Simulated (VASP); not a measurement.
# MgO (a cell with a defect) in VASP: further runs

One crystal, MgO (a cell with a defect), is run at these levels: PBE, HSE06; tasks: relaxation of the atoms, single point.

Program: VASP 6.6.1. These are calculated values, not measurements. Logs are shortened: lines on timing, memory, paths and dates and some standing lists are left out, and cuts for length are marked.

## Step 1: The crystal as given

The cell holds a defect, 30 atoms: a = 7.352 Å, b = 7.352 Å, c = 7.352 Å, α = 109.47°, β = 109.47°, γ = 109.47°.

## Step 2: Relaxation of the atoms, PBE, collinear spin, ferromagnetic start

Contents of INCAR:

```
SYSTEM = MgO
  PREC = Normal
  ENCUT = 450
  EDIFF = 1E-6
  ISMEAR = 0
  SIGMA = 0.01
  LREAL = Auto
  LASPH = .TRUE.
  NELM = 150
  ALGO = Normal
  ISIF = 2
  LWAVE = .FALSE.
  LCHARG = .FALSE.
  ISPIN = 2
  MAGMOM = 0 0.2 0 0 0.2 0.2 0 0 0 0 0 0 0 0.2 0.2 0 0 0 0 0 0 0 0 0 0 0 0 0 0 0
  LORBIT = 11
  GGA = PE
  IBRION = 2
  NSW = 70
  EDIFFG = -0.025
  AMIX = 0.2
  BMIX = 1E-4
  AMIX_MAG = 0.8
  BMIX_MAG = 1E-4
  ICORELEVEL = 1
  NELECT = 121.0
  ISYM = 0
  KPAR = 4
  NCORE = 2
```

Contents of KPOINTS:

```
regular mesh
0
Monkhorst
  2 2 2
  0 0 0
```

Contents of POSCAR:

```
MgO
1.0
   -4.2449620000      4.2449620000     -4.2449620000
    4.2449620000      4.2449620000      4.2449620000
    4.2449620000     -4.2449620000     -4.2449620000
Mg O
15 15
Direct
    0.2500000000      0.0000000000      0.7500000000
    0.0003315400      0.2497110500      0.7413208600
    0.5000000000      0.0000000000      0.5000000000
    0.7500000000      0.5000000000      0.7500000000
    0.2481761400      0.2624821600      0.5126654000
    0.4917460000      0.7660548900      0.7506010400
    0.7500000000      0.0000000000      0.2500000000
    0.5000000000      0.2500000000      0.2500000000
    0.7500000000      0.7500000000      0.5000000000
    0.0000000000      0.0000000000      0.0000000000
    0.2500000000      0.5000000000      0.2500000000
    0.0000000000      0.7500000000      0.2500000000
    0.7500000000      0.2500000000      0.0000000000
    0.5064096900      0.5013349000      0.0176254700
    0.2475639400      0.7455862800      0.9997864700
    0.0000000000      0.7500000000      0.7500000000
    0.5000000000      0.5000000000      0.5000000000
    0.7500000000      0.0000000000      0.7500000000
    0.2500000000      0.7500000000      0.5000000000
    0.5000000000      0.2500000000      0.7500000000
    0.0000000000      0.0000000000      0.5000000000
    0.7500000000      0.5000000000      0.2500000000
    0.5000000000      0.7500000000      0.2500000000
    0.7500000000      0.2500000000      0.5000000000
    0.0000000000      0.5000000000      0.0000000000
    0.2500000000      0.0000000000      0.2500000000
    0.0000000000      0.2500000000      0.2500000000
    0.7500000000      0.7500000000      0.0000000000
    0.5000000000      0.0000000000      0.0000000000
    0.2500000000      0.2500000000      0.0000000000
```

Potentials or basis: VASP PAW PBE potentials, release 64 (Mg, O).

On the command line:

```bash
$ cat potpaw_PBE.64/Mg/POTCAR potpaw_PBE.64/O/POTCAR > POTCAR
$ mpirun -np 8 vasp_std > vasp.out
```

OUTCAR:

```text
SYSTEM = MgO
   PREC = Normal
   ENCUT = 450
   EDIFF = 1E-6
   ISMEAR = 0
   LREAL = Auto
   LASPH = .TRUE.
   NELM = 150
   ISIF = 2
   ISPIN = 2
   LORBIT = 11
   GGA = PE
   IBRION = 2
   NSW = 70
   EDIFFG = -0.025
   AMIX = 0.2
   AMIX_MAG = 0.8
   NELECT = 121.0
   ISYM = 0

 ion  position               nearest neighbor table
   1  0.250  0.000  0.750-  16 2.12  19 2.12  20 2.12  21 2.12  29 2.12  30 2.12   6 2.86   2 3.00
                            13 3.00   9 3.00  10 3.00   3 3.00  12 3.00   8 3.00   5 3.00  14 3.01
   2  0.000  0.250  0.741-  21 2.08  24 2.09  30 2.16  18 2.16  25 2.16   5 2.86   7 2.95  15 2.98
                             1 3.00   9 3.00   3 3.00   4 3.01  14 3.04  10 3.05  11 3.05  13 3.06
   3  0.500  0.000  0.500-  18 2.12  19 2.12  20 2.12  23 2.12  24 2.12  26 2.12   6 2.91   4 3.00
                            11 3.00  12 3.00   9 3.00  13 3.00   1 3.00   7 3.00   8 3.00  15 3.00
   4  0.750  0.500  0.750-  16 2.12  17 2.12  20 2.12  24 2.12  25 2.12  28 2.12  15 2.99  10 3.00
                             3 3.00  13 3.00   9 3.00   8 3.00  12 3.00   2 3.01   5 3.01  14 3.07
   5  0.248  0.262  0.513-  21 2.12  27 2.12  20 2.13  17 2.13  26 2.24   2 2.86   7 2.99   1 3.00
                            11 3.00   4 3.01   6 3.02  14 3.03  12 3.08  10 3.08   3 3.09   8 3.09
   6  0.492  0.766  0.751-  29 2.02  19 2.02  18 2.10  28 2.23  17 2.23   1 2.86  13 2.91   3 2.91
                            15 2.97   7 3.00  11 3.01   5 3.02  10 3.05   9 3.06   4 3.15  14 3.19
   7  0.750  0.000  0.250-  21 2.12  23 2.12  24 2.12  27 2.12  28 2.12  29 2.12   2 2.95   5 2.99
                            14 3.00   8 3.00   9 3.00  10 3.00  12 3.00  13 3.00   3 3.00   6 3.00
   8  0.500  0.250  0.250-  17 2.12  22 2.12  24 2.12  26 2.12  29 2.12  30 2.12  14 2.90   9 3.00
                            10 3.00  11 3.00  13 3.00   4 3.00   7 3.00   1 3.00   3 3.00  15 3.03
   9  0.750  0.750  0.500-  16 2.12  17 2.12  18 2.12  21 2.12  22 2.12  23 2.12  14 2.90   2 3.00
[... 14 lines left out ...]
  17  0.500  0.500  0.500-   4 2.12   8 2.12   9 2.12  11 2.12   5 2.13   6 2.23
  18  0.750  0.000  0.750-   6 2.10   3 2.12   9 2.12  10 2.12  13 2.12   2 2.16
  19  0.250  0.750  0.500-   6 2.02   3 2.12   1 2.12  11 2.12  12 2.12
  20  0.500  0.250  0.750-   1 2.12   3 2.12   4 2.12  13 2.12   5 2.13  14 2.18
  21  0.000  0.000  0.500-   2 2.08   5 2.12   1 2.12   7 2.12   9 2.12  12 2.12
  22  0.750  0.500  0.250-  14 2.03   9 2.12  12 2.12  13 2.12   8 2.12
  23  0.500  0.750  0.250-  14 2.07  15 2.12   9 2.12  11 2.12   3 2.12   7 2.12
  24  0.750  0.250  0.500-   2 2.09   3 2.12   4 2.12   7 2.12   8 2.12
  25  0.000  0.500  0.000-  15 2.09  11 2.12  12 2.12  13 2.12   4 2.12   2 2.16
  26  0.250  0.000  0.250-   3 2.12   8 2.12  10 2.12  12 2.12  15 2.13   5 2.24
  27  0.000  0.250  0.250-   5 2.12   7 2.12  10 2.12  11 2.12  13 2.12
  28  0.750  0.750  0.000-   4 2.12   7 2.12  10 2.12  12 2.12  14 2.17   6 2.23
  29  0.500  0.000  0.000-   6 2.02   1 2.12   7 2.12   8 2.12  13 2.12  15 2.15
  30  0.250  0.250  0.000-  14 2.08   8 2.12  10 2.12  11 2.12   1 2.12   2 2.16

IMPORTANT INFORMATION: All symmetrisations will be switched off!
NOSYMM: (Re-)initialisation of all symmetry stuff for point group C_1.

----------------------------------------------------------------------------------------

                                     Primitive cell

  volume of cell :     305.9718

  direct lattice vectors                    reciprocal lattice vectors
    -4.244962000  4.244962000 -4.244962000     0.000000000  0.117786685 -0.117786685
     4.244962000  4.244962000  4.244962000     0.117786685  0.117786685  0.000000000
     4.244962000 -4.244962000 -4.244962000     0.117786685  0.000000000 -0.117786685

  length of vectors
     7.352489860  7.352489860  7.352489860     0.166575527  0.166575527  0.166575527

  position of ions in fractional coordinates (direct lattice)
     0.250000000  0.000000000  0.750000000
     0.000331540  0.249711050  0.741320860
     0.500000000  0.000000000  0.500000000
     0.750000000  0.500000000  0.750000000
     0.248176140  0.262482160  0.512665400
     0.491746000  0.766054890  0.750601040
[... 22 lines left out ...]
     0.500000000  0.000000000  0.000000000
     0.250000000  0.250000000  0.000000000

  ion indices of the primitive-cell ions
   primitive index   ion index
                 1           1
                 2           2
                 3           3
                 4           4
                 5           5
                 6           6
[... 22 lines left out ...]
                29          29
                30          30

----------------------------------------------------------------------------------------

 KPOINTS: regular mesh

Automatic generation of k-mesh.
 Grid dimensions read from file:
 generate k-points for:    2    2    2

[... 76 lines left out ...]
  energy-cutoff  :      450.00
  volume of cell :      305.97
 maximum number of plane-waves:      6643
   NGX = 25   NGY = 25   NGZ = 25

--------------------------------------- Ionic step        1  -------------------------------------------

 number of electron     120.9999552 magnetization       0.9999997

 Free energy of the ion-electron system (eV)
  ---------------------------------------------------
  ext. energy  EPLUGINS =         0.00000000
  ---------------------------------------------------
  free energy    TOTEN  =      -168.77760626 eV

  energy without entropy =     -168.77760626  energy(sigma->0) =     -168.77760626

------------------------ aborting loop because EDIFF is reached ----------------------------------------

  FORCE on cell =-STRESS in cart. coord.  units (eV):
  Direction    XX          YY          ZZ          XY          YZ          ZX
  --------------------------------------------------------------------------------------
  -------------------------------------------------------------------------------------
  Total        6.2881727      5.9403150      2.9607906      0.0730306      0.3052689     -0.2109571
  in kB       32.9271114     31.1056047     15.5037540      0.3824142      1.5984966     -1.1046462
  external PRESSURE =      26.5121567 kB  Pullay stress =       0.0000000 kB
[... 173 lines left out ...]
  FREE ENERGIE OF THE ION-ELECTRON SYSTEM (eV)
  ---------------------------------------------------
  free  energy   TOTEN  =      -169.8738278392 eV

  energy  without entropy=     -169.8738278392  energy(sigma->0) =     -169.87382784

[... ionic steps 4 to 8 ...]

--------------------------------------- Ionic step        9  -------------------------------------------

 number of electron     120.9999787 magnetization       1.0000000

------------------------ aborting loop because EDIFF is reached ----------------------------------------
[... 123 lines left out ...]
--------------------------------------- Ionic step       11  -------------------------------------------

 number of electron     120.9999783 magnetization       1.0000000

 Free energy of the ion-electron system (eV)
  ---------------------------------------------------
  ext. energy  EPLUGINS =         0.00000000
  ---------------------------------------------------
  free energy    TOTEN  =      -170.07235077 eV

  energy without entropy =     -170.07235077  energy(sigma->0) =     -170.07235077

 the core state eigenenergies are
   1-  1s  -1249.6221  2s    -70.0255  2p    -36.7799
   2-  1s  -1249.8617  2s    -70.3050  2p    -37.0585
   3-  1s  -1248.9895  2s    -69.5641  2p    -36.3156
   4-  1s  -1249.6187  2s    -70.0219  2p    -36.7763
   5-  1s  -1249.8583  2s    -70.3018  2p    -37.0553
   6-  1s  -1249.8593  2s    -70.3034  2p    -37.0570
   7-  1s  -1249.6234  2s    -70.0261  2p    -36.7805
   8-  1s  -1249.8276  2s    -70.2188  2p    -36.9733
   9-  1s  -1249.8308  2s    -70.2218  2p    -36.9763
  10-  1s  -1248.9880  2s    -69.5620  2p    -36.3135
  11-  1s  -1249.6232  2s    -70.0259  2p    -36.7803
  12-  1s  -1249.8302  2s    -70.2212  2p    -36.9758
  13-  1s  -1249.8289  2s    -70.2202  2p    -36.9748
  14-  1s  -1249.2473  2s    -69.7965  2p    -36.5482
  15-  1s  -1249.8619  2s    -70.3053  2p    -37.0588
  16-  1s   -500.2282
  17-  1s   -501.0052
  18-  1s   -500.7267
  19-  1s   -500.2311
  20-  1s   -500.6783
  21-  1s   -501.0087
  22-  1s   -500.2505
  23-  1s   -500.6808
  24-  1s   -500.2277
  25-  1s   -501.0085
  26-  1s   -500.7249
  27-  1s   -500.2273
  28-  1s   -500.6773
  29-  1s   -501.0107
  30-  1s   -500.6782

 E-fermi :   4.7512     XC(G=0): -10.6449

 val. band max:        4.6775942521   @ k =  -0.2500   0.2500   0.2500
 cond. band min:       6.1453791512   @ k =   0.2500  -0.2500   0.2500
 fundamental gap:      1.4677848991
 Fermi energy:         4.7511536977

 spin component 1

 k-point     1 :       0.2500    0.2500    0.2500
  band No.  band energies     occupation
      1     -14.1974      1.00000
      2     -14.1951      1.00000
      3     -14.1111      1.00000
      4     -13.9811      1.00000
      5     -13.5682      1.00000
      6     -13.5660      1.00000
[... 289 lines left out ...]
     71      11.7480      0.00000
     72      11.9029      0.00000
 Fermi energy:         4.7511536977

 spin component 2

 k-point     1 :       0.2500    0.2500    0.2500
  band No.  band energies     occupation
      1     -14.1775      1.00000
      2     -14.1753      1.00000
      3     -14.0842      1.00000
      4     -13.9563      1.00000
      5     -13.5513      1.00000
      6     -13.5490      1.00000
[... 289 lines left out ...]
     71      11.9553      0.00000
     72      11.9851      0.00000
 [bands above 72 left out]

------------------------ aborting loop because EDIFF is reached ----------------------------------------

  FORCE on cell =-STRESS in cart. coord.  units (eV):
  Direction    XX          YY          ZZ          XY          YZ          ZX
  --------------------------------------------------------------------------------------
  -------------------------------------------------------------------------------------
  Total        8.3392861      8.3847811      4.8378810     -0.0130783      0.0070012      0.0001560
  in kB       43.6674715     43.9056994     25.3328676     -0.0684826      0.0366609      0.0008171
  external PRESSURE =      37.6353462 kB  Pullay stress =       0.0000000 kB
[... 45 lines left out ...]
  FREE ENERGIE OF THE ION-ELECTRON SYSTEM (eV)
  ---------------------------------------------------
  free  energy   TOTEN  =      -170.0723507683 eV

  energy  without entropy=     -170.0723507683  energy(sigma->0) =     -170.07235077

 reached required accuracy - stopping structural energy minimisation

 total charge

# of ion       s       p       d       tot
------------------------------------------
    1        0.147   0.172   0.075   0.394
    2        0.155   0.174   0.073   0.402
    3        0.159   0.194   0.087   0.440
    4        0.147   0.172   0.075   0.394
    5        0.155   0.174   0.073   0.402
    6        0.155   0.174   0.073   0.402
[... 22 lines left out ...]
   29        1.554   3.552   0.000   5.106
   30        1.555   3.534   0.000   5.089
--------------------------------------------------
tot         25.581  55.912   1.140  82.633

 magnetization (x)

# of ion       s       p       d       tot
------------------------------------------
    1       -0.000  -0.000  -0.000  -0.001
    2        0.006   0.009   0.003   0.018
    3        0.001   0.001   0.000   0.001
    4       -0.000  -0.000  -0.000  -0.001
    5        0.006   0.009   0.003   0.018
    6        0.006   0.009   0.003   0.018
[... 22 lines left out ...]
   29        0.002   0.013   0.000   0.015
   30        0.002   0.020   0.000   0.022
--------------------------------------------------
tot          0.055   0.228   0.018   0.302
```

It took 4.7 min on 8 MPI ranks of Intel Xeon Platinum 8488C (Sapphire Rapids), shared host; peak memory 0.25 GiB.

What came out:

```
Free energy                                           : -170.0724 eV
Energy gained by relaxing                             : 43.2 meV/atom
Ionic steps                                           : 11
Largest force after relaxing                          : 0.022 eV/Å
Net moment                                            : 1.00 μB per cell
Site moments                                          : Mg -0.00, +0.02, +0.00; O +0.01, +0.00, +0.02 μB
Valence electrons inside the program's atomic spheres : Mg 0.39, 0.40, 0.44, 0.43; O 5.11, 5.12, 5.09
```

Forces in eV/Å, atoms in the order of the input:
```
Mg   0.003 -0.001  0.009
Mg   0.004 -0.015 -0.007
Mg   0.004  0.014  0.003
Mg  -0.002  0.005  0.007
Mg  -0.014  0.006 -0.003
Mg  -0.011  0.009 -0.013
Mg   0.001  0.006 -0.007
Mg   0.006 -0.006 -0.007
Mg   0.001 -0.004 -0.002
Mg   0.003 -0.002  0.002
Mg  -0.007 -0.008 -0.009
Mg   0.001  0.001  0.001
Mg  -0.003  0.007 -0.001
Mg  -0.005  0.004  0.000
Mg   0.021  0.001 -0.001
O    0.000  0.006 -0.009
O    0.015 -0.005  0.000
O    0.001  0.002 -0.005
O   -0.005 -0.004 -0.001
O    0.003 -0.003  0.009
O   -0.002  0.008  0.000
O   -0.006  0.002  0.008
O    0.007  0.001  0.010
O   -0.004 -0.005 -0.008
O   -0.007  0.006 -0.003
O    0.000 -0.003 -0.006
O   -0.005 -0.002 -0.007
O   -0.003 -0.009  0.020
O    0.005 -0.015 -0.003
O   -0.001  0.002  0.022
```

Step by step:
```
step  energy change (eV)  largest force (eV/Å)  pressure (GPa)
   1              0.0000                1.7474            2.65
   2             -1.0726                0.9229            3.19
   3             -1.0962                1.2334            3.43
   4             -1.2432                0.4675            3.50
   5             -1.2622                0.3743            3.62
   6             -1.2859                0.2162            3.75
   7             -1.2886                0.1429            3.82
   8             -1.2930                0.0658            3.81
   9             -1.2936                0.0616            3.80
  10             -1.2947                0.0251            3.77
  11             -1.2947                0.0224            3.76
```

Final structure:
```xyz
30
Lattice="-4.2450 4.2450 -4.2450 4.2450 4.2450 4.2450 4.2450 -4.2450 -4.2450" Properties=species:S:1:pos:R:3 pbc="T T T"
Mg    6.3315    2.0788   -0.0038
Mg    0.0066    2.0414   -6.3281
Mg    0.0081   -0.0009   -4.2428
Mg    2.0870    2.1645   -4.2484
Mg    2.0499   -0.0006   -2.0831
Mg    4.2525    2.2036   -2.0832
Mg   -2.0730    2.1636   -4.2473
Mg    0.0068    2.1871   -2.1827
Mg    2.0644    4.2446   -2.1838
Mg   -4.2369    4.2450   -4.2436
Mg    2.1729    2.0805   -0.0022
Mg    0.0074    6.3026   -2.1832
Mg   -2.0500    4.2442   -2.1836
Mg    0.0069    4.2443   -0.0412
Mg    2.2099    4.2443    2.1615
O     6.4915   -0.0010   -0.0158
O     2.1389    2.1139   -2.1207
O     0.0109   -0.0002   -6.3670
O     4.2524    2.2393   -0.0163
O     2.1554   -0.0001   -4.2115
O     2.1400   -2.1151   -2.1210
O     0.0071    4.2446   -2.0235
O     2.1035    4.2443    0.0332
O     0.0068    2.0053   -4.2606
O     6.3663   -2.1120   -2.1200
O     0.0094   -0.0001   -2.1221
O     2.0141   -0.0001   -0.0158
O     4.2527    2.0974   -4.2135
O     6.3644    2.1119   -2.1201
O     4.2519   -2.0976   -4.2136
```

Levels at points of the mesh, in eV from the valence-band top:
Spin up:
| k point | band 58 | band 59 | band 60 | band 61 | band 62 | band 63 | band 64 | band 65 |
| --- | --- | --- | --- | --- | --- | --- | --- | --- |
| (0.25, 0.25, 0.25) | -2.34 | -2.26 | -2.12 | -0.03 | 3.96 | 3.96 | 4.47 | 5.60 |
Spin down:
| k point | band 57 | band 58 | band 59 | band 60 | band 61 | band 62 | band 63 | band 64 |
| --- | --- | --- | --- | --- | --- | --- | --- | --- |
| (0.25, 0.25, 0.25) | -2.32 | -2.32 | -2.25 | -2.10 | 1.53 | 4.30 | 4.30 | 4.63 |

Core levels (eV, on the scale of the bands):
| atom | levels |
| --- | --- |
| 1 Mg | 1s -1249.6, 2s -70.0, 2p -36.8 |
| 2 Mg | 1s -1249.9, 2s -70.3, 2p -37.1 |
| 3 Mg | 1s -1249.0, 2s -69.6, 2p -36.3 |
| 4 Mg | 1s -1249.6, 2s -70.0, 2p -36.8 |
| 5 Mg | 1s -1249.9, 2s -70.3, 2p -37.1 |
| 6 Mg | 1s -1249.9, 2s -70.3, 2p -37.1 |

Caveat: the k mesh is coarse (spacing up to 0.52 Å⁻¹), so the values aren't converged; the cell is charged against a uniform background, so pressure and absolute levels hang on convention; the cutoff is under 1.25 times the usual one of these potentials, so pressure, stress and relaxed cells hold a basis-set (Pulay) error.

(Continued in part 2 of 2.)
